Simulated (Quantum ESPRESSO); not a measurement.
# SnPt (P6_3/mmc) in Quantum ESPRESSO: single point with PBEsol

Aim: the single point of SnPt with PBEsol.

Program: Quantum ESPRESSO 7.5. These are calculated values, not measurements. Logs are shortened: lines on timing, memory, paths and dates and some standing lists are left out, and cuts for length are marked.

## (1) The undisturbed crystal

Symmetry: P6_3/mmc, No. 194, hexagonal system. Conventional cell: a = 4.101 Å, b = 4.101 Å, c = 5.441 Å, α = 90.00°, β = 90.00°, γ = 120.00°. Pt (site symmetry -3m) is surrounded by 2 Pt at 2.72 Å and 6 Sn at 2.73 Å. Around Sn (site symmetry -6m2) lie 6 Pt at 2.73 Å.

## (2) Single point, PBEsol (atoms moved at random, drawn with an rms of 0.05 Å)

File pw.in:

```
&CONTROL
  calculation = 'scf'
  prefix = 'pwscf'
  outdir = './tmp'
  pseudo_dir = './pseudo'
  tprnfor = .true.
  tstress = .true.
  disk_io = 'nowf'
/
&SYSTEM
  ibrav = 0
  nat = 4
  ntyp = 2
  ecutwfc = 68
  ecutrho = 544
  nbnd = 40
  occupations = 'smearing'
  smearing = 'fd'
  degauss = 0.00367493
/
&ELECTRONS
  conv_thr = 8d-10
  electron_maxstep = 120
  mixing_beta = 0.5
/
ATOMIC_SPECIES
Pt   195.0840 pt_pbesol_v1.4.uspp.F.UPF
Sn   118.7100 sn_pbesol_v1.4.uspp.F.UPF
CELL_PARAMETERS angstrom
   4.1014000000    0.0000000000    0.0000000000
  -2.0507000000    3.5519165911    0.0000000000
   0.0000000000    0.0000000000    5.4405000000
ATOMIC_POSITIONS crystal
Pt    -0.0039760000    0.0050260000    0.5089130000
Pt     0.0001770000    0.0003440000   -0.0011760000
Sn     0.6464890000    0.3226810000    0.7616620000
Sn     0.3319710000    0.6750440000    0.2529070000
K_POINTS automatic
8 8 5 0 0 0
```

Potentials or basis: GBRV 1.5 PBEsol.

Started as:

```sh
> OMP_NUM_THREADS=1 mpirun -n 2 pw.x -nk 2 -in pw.in > pw.out
```

pw.out:

```text
This program is part of the open-source Quantum ESPRESSO suite
     for quantum simulation of materials; please cite
         "P. Giannozzi et al., J. Phys.:Condens. Matter 21 395502 (2009);
         "P. Giannozzi et al., J. Phys.:Condens. Matter 29 465901 (2017);
         "P. Giannozzi et al., J. Chem. Phys. 152 154105 (2020);
     in publications or presentations arising from this work. More details at

     K-points division:     npool     =       2
     Subspace diagonalization in iterative solution of the eigenvalue problem:
     a serial algorithm will be used

     G-vector sticks info
     --------------------
     sticks:   dense  smooth     PW     G-vecs:    dense   smooth      PW
     Sum        2245    1135    313               114617    40535    6197

     Using Slab Decomposition

     bravais-lattice index     =            0
     lattice parameter (alat)  =       7.7505  a.u.
     unit-cell volume          =     534.8479 (a.u.)^3
     number of atoms/cell      =            4
     number of atomic types    =            2
     number of electrons       =        60.00
     number of Kohn-Sham states=           40
     kinetic-energy cutoff     =      68.0000  Ry
     charge density cutoff     =     544.0000  Ry
     scf convergence threshold =      8.0E-10
     mixing beta               =       0.5000
     number of iterations used =            8  plain     mixing
     Exchange-correlation= SLA  PW   PSX  PSC
                           (   1   4  10   8   0   0   0)

     celldm(1)=   7.750523  celldm(2)=   0.000000  celldm(3)=   0.000000
     celldm(4)=   0.000000  celldm(5)=   0.000000  celldm(6)=   0.000000

     crystal axes: (cart. coord. in units of alat)
               a(1) = (   1.000000   0.000000   0.000000 )
               a(2) = (  -0.500000   0.866025   0.000000 )
               a(3) = (   0.000000   0.000000   1.326498 )

     reciprocal axes: (cart. coord. in units 2 pi/alat)
               b(1) = (  1.000000  0.577350 -0.000000 )
               b(2) = (  0.000000  1.154701  0.000000 )
               b(3) = (  0.000000 -0.000000  0.753865 )

     PseudoPot. # 1 for Pt read from file:
     pt_pbesol_v1.4.uspp.F.UPF
     Pseudo is Ultrasoft + core correction, Zval = 16.0
     Generated by new atomic code, or converted to UPF format
     Using radial grid of  985 points,  6 beta functions with:
                l(1) =   0
                l(2) =   0
                l(3) =   1
                l(4) =   1
                l(5) =   2
                l(6) =   2
     Q(r) pseudized with  8 coefficients,  rinner =    1.300   1.300   1.300
                                                       1.300   1.300

     PseudoPot. # 2 for Sn read from file:
     sn_pbesol_v1.4.uspp.F.UPF
     Pseudo is Ultrasoft + core correction, Zval = 14.0
     Generated by new atomic code, or converted to UPF format
     Using radial grid of  891 points,  6 beta functions with:
                l(1) =   0
                l(2) =   0
                l(3) =   1
                l(4) =   1
                l(5) =   2
                l(6) =   2
     Q(r) pseudized with  8 coefficients,  rinner =    1.350   1.350   1.350
                                                       1.350   1.350

     atomic species   valence    mass     pseudopotential
     Pt               16.00   195.08400     Pt( 1.00)
     Sn               14.00   118.71000     Sn( 1.00)

     No symmetry found

   Cartesian axes

     site n.     atom                  positions (alat units)
         1        Pt     tau(   1) = (  -0.0064890   0.0043526   0.6750722  )
         2        Pt     tau(   2) = (   0.0000050   0.0002979  -0.0015600  )
         3        Sn     tau(   3) = (   0.4851485   0.2794499   1.0103433  )
         4        Sn     tau(   4) = (  -0.0055510   0.5846053   0.3354807  )

     number of k points=   162  Fermi-Dirac smearing, width (Ry)=  0.0037

     Number of k-points >= 100: set verbosity='high' to print them.

     Dense  grid:   114617 G-vectors     FFT dimensions: (  60,  60,  80)

     Smooth grid:    40535 G-vectors     FFT dimensions: (  45,  45,  54)

     Initial potential from superposition of free atoms

     starting charge      56.9999, renormalised to      60.0000

     negative rho (up, down):  3.834E-01 0.000E+00
     Starting wfcs are   42 randomized atomic wfcs

     Self-consistent Calculation

     iteration #  1     ecut=    68.00 Ry     beta= 0.50
     Davidson diagonalization with overlap
     ethr =  1.00E-02,  avg # of iterations =  6.0

     negative rho (up, down):  3.418E-01 0.000E+00

     total energy              =    -736.65231182 Ry
     estimated scf accuracy    <       6.74549719 Ry

     iteration #  2     ecut=    68.00 Ry     beta= 0.50
     Davidson diagonalization with overlap
     ethr =  1.00E-02,  avg # of iterations =  2.0

     negative rho (up, down):  3.505E-01 0.000E+00

     total energy              =    -738.56982189 Ry
     estimated scf accuracy    <       3.21940874 Ry

     iteration #  3     ecut=    68.00 Ry     beta= 0.50
     Davidson diagonalization with overlap
     ethr =  5.37E-03,  avg # of iterations =  2.0

     negative rho (up, down):  3.464E-01 0.000E+00

     total energy              =    -739.10757329 Ry
     estimated scf accuracy    <       0.02312410 Ry

     iteration #  4     ecut=    68.00 Ry     beta= 0.50
     Davidson diagonalization with overlap
     ethr =  3.85E-05,  avg # of iterations =  6.5

     negative rho (up, down):  3.452E-01 0.000E+00

     total energy              =    -739.11679388 Ry
     estimated scf accuracy    <       0.00574171 Ry

     iteration #  5     ecut=    68.00 Ry     beta= 0.50
     Davidson diagonalization with overlap
     ethr =  9.57E-06,  avg # of iterations =  3.6

     negative rho (up, down):  3.450E-01 0.000E+00

     total energy              =    -739.11760250 Ry
     estimated scf accuracy    <       0.00592462 Ry

     iteration #  6     ecut=    68.00 Ry     beta= 0.50
     Davidson diagonalization with overlap
     ethr =  9.57E-06,  avg # of iterations =  2.0

     negative rho (up, down):  3.450E-01 0.000E+00

     total energy              =    -739.11839765 Ry
     estimated scf accuracy    <       0.00049979 Ry

     iteration #  7     ecut=    68.00 Ry     beta= 0.50
     Davidson diagonalization with overlap
     ethr =  8.33E-07,  avg # of iterations =  3.0

     negative rho (up, down):  3.450E-01 0.000E+00

     total energy              =    -739.11845268 Ry
     estimated scf accuracy    <       0.00003590 Ry

     iteration #  8     ecut=    68.00 Ry     beta= 0.50
     Davidson diagonalization with overlap
     ethr =  5.98E-08,  avg # of iterations =  3.3

     negative rho (up, down):  3.451E-01 0.000E+00

     total energy              =    -739.11846868 Ry
     estimated scf accuracy    <       0.00003897 Ry

     iteration #  9     ecut=    68.00 Ry     beta= 0.50
     Davidson diagonalization with overlap
     ethr =  5.98E-08,  avg # of iterations =  1.2

     negative rho (up, down):  3.451E-01 0.000E+00

     total energy              =    -739.11847190 Ry
     estimated scf accuracy    <       0.00000240 Ry

     iteration # 10     ecut=    68.00 Ry     beta= 0.50
     Davidson diagonalization with overlap
     ethr =  4.00E-09,  avg # of iterations =  2.8

     negative rho (up, down):  3.451E-01 0.000E+00

     total energy              =    -739.11847285 Ry
     estimated scf accuracy    <       0.00000008 Ry

     iteration # 11     ecut=    68.00 Ry     beta= 0.50
     Davidson diagonalization with overlap
     ethr =  1.36E-10,  avg # of iterations =  4.0

     negative rho (up, down):  3.451E-01 0.000E+00

     total energy              =    -739.11847289 Ry
     estimated scf accuracy    <          4.6E-09 Ry

     iteration # 12     ecut=    68.00 Ry     beta= 0.50
     Davidson diagonalization with overlap
     ethr =  7.61E-12,  avg # of iterations =  2.2

     negative rho (up, down):  3.451E-01 0.000E+00

     total energy              =    -739.11847289 Ry
     estimated scf accuracy    <          1.2E-09 Ry

     iteration # 13     ecut=    68.00 Ry     beta= 0.50
     Davidson diagonalization with overlap
     ethr =  2.02E-12,  avg # of iterations =  2.1

     negative rho (up, down):  3.451E-01 0.000E+00

     End of self-consistent calculation

     Number of k-points >= 100: set verbosity='high' to print the bands.

     the Fermi energy is    16.0517 ev

!    total energy              =    -739.11847289 Ry
     estimated scf accuracy    <          2.7E-11 Ry
     smearing contrib. (-TS)   =      -0.00059859 Ry
     internal energy E=F+TS    =    -739.11787430 Ry

     The total energy is F=E-TS. E is the sum of the following terms:
     one-electron contribution =    -186.94319730 Ry
     hartree contribution      =     140.35201489 Ry
     xc contribution           =    -198.78221279 Ry
     ewald contribution        =    -493.74447910 Ry

     convergence has been achieved in  13 iterations

     negative rho (up, down):  3.451E-01 0.000E+00

     Forces acting on atoms (cartesian axes, Ry/au):

     atom    1 type  1   force =    -0.00683599   -0.00504051   -0.02678610
     atom    2 type  1   force =    -0.01432962   -0.00474807    0.03337399
     atom    3 type  2   force =     0.01974573    0.01815826   -0.01354096
     atom    4 type  2   force =     0.00141989   -0.00836968    0.00695307

     Total force =     0.056167     Total SCF correction =     0.000005

     Computing stress (Cartesian axis) and pressure

     negative rho (up, down):  3.451E-01 0.000E+00
          total   stress  (Ry/bohr**3)                   (kbar)     P=       15.38
   0.00021117   0.00006094  -0.00000908           31.06        8.96       -1.34
   0.00006094   0.00003049  -0.00001278            8.96        4.49       -1.88
  -0.00000908  -0.00001278   0.00007202           -1.34       -1.88       10.59

=------------------------------------------------------------------------------=
   JOB DONE.
=------------------------------------------------------------------------------=
```

Run time: 6.1 min. Hardware: 2 MPI ranks of Arm Neoverse V2, shared host; peak memory 1 GiB.

What came out:

```
Free energy            : -10056.2191 eV
Pressure               : 1.5 GPa
Largest force          : 0.942 eV/Å
Band gap on the k mesh : none (metal or under the smearing width)
```

Forces on the atoms (eV/Å):
```
Pt  -0.176 -0.130 -0.689
Pt  -0.368 -0.122  0.858
Sn   0.508  0.467 -0.348
Sn   0.037 -0.215  0.179
```

Levels at points of the mesh, in eV from the Fermi level:
| k point | band 27 | band 28 | band 29 | band 30 | band 31 | band 32 | band 33 | band 34 |
| --- | --- | --- | --- | --- | --- | --- | --- | --- |
| (0.00, 0.00, 0.00) | -2.00 | -1.95 | 1.19 | 1.62 | 1.90 | 3.72 | 4.79 | 5.20 |
| (0.00, -0.50, 0.00) | -2.16 | -2.09 | -1.97 | -1.73 | -1.52 | 1.05 | 2.59 | 5.11 |
| (0.50, -0.50, 0.00) | -2.18 | -2.07 | -1.95 | -1.81 | -1.51 | 1.04 | 2.64 | 5.12 |
| (-0.50, 0.00, 0.00) | -2.19 | -2.02 | -1.93 | -1.92 | -1.53 | 1.04 | 2.69 | 5.16 |

The run has no spin-orbit coupling, so splittings on Pt are missing.
